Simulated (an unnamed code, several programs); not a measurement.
Cs2WBr6 (started from an entry of an open crystallographic database), relaxed with r2SCAN in the unnamed code (plane waves, PAW): the symmetry is Fm-3m (No. 225, cubic); conventional cell a = 10.765 Å, 34.65 Å³ an atom. Around Cs lie 12 Br at 3.81 Å; around W lie 6 Br at 2.54 Å; around Br lie 1 W at 2.54 Å and 4 Cs at 3.81 Å. The cell was then scaled with its shape and fractional coordinates held, which makes it stiffer than a relaxed compression. (Simulation; spin polarisation is off.)

```csv
V (Å³/atom),E (meV/atom)
32.570,15.32
34.649,0.00
35.688,3.42
36.728,12.67
```

Q: Pass a cubic E = c₀ + c₁u + c₂u² + c₃u³, with u = V − 34.909 Å³, through these points.

A: c₀ = 0.25, c₁ = +1.764, c₂ = 3.102, c₃ = -0.1742 (meV and Å³).

Q: Where is the minimum, and what bulk modulus follows?

A: dE/du = 0 at u = -0.278, so V₀ = 34.63 Å³. B = V₀ d²E/dV² = 34.63 × (2c₂ + 6c₃u) = 34.63 × 6.494 = 225 meV/Å³, and 1 meV/Å³ is 0.16022 GPa: 36 GPa. A third-order Birch-Murnaghan fit to all five points gives 34.63 Å³ and 36 GPa.

Q: Predict the energy and the pressure at the withheld volume, 33.609 Å³.

A: With u = -1.300: E ≈ 3.58 meV and P = −dE/dV ≈ +1.15 GPa. The run gives 3.53 meV and, from its stress, +1.14 GPa.

Time and hardware: 5 of the runs behind this (r2SCAN single point; inputs of 9 atoms) needed 8.8 to 9.7 s of wall time each (median 9 s), on 2 threads of Arm Neoverse V2. Launch command: `dft run input.yaml --threads 2 --pin off --max-ram 3686MiB --backend cpu --events-out ev --progress --plain --runs-dir out`. The hosts were shared, so the times are rough. The unnamed code was a development build.
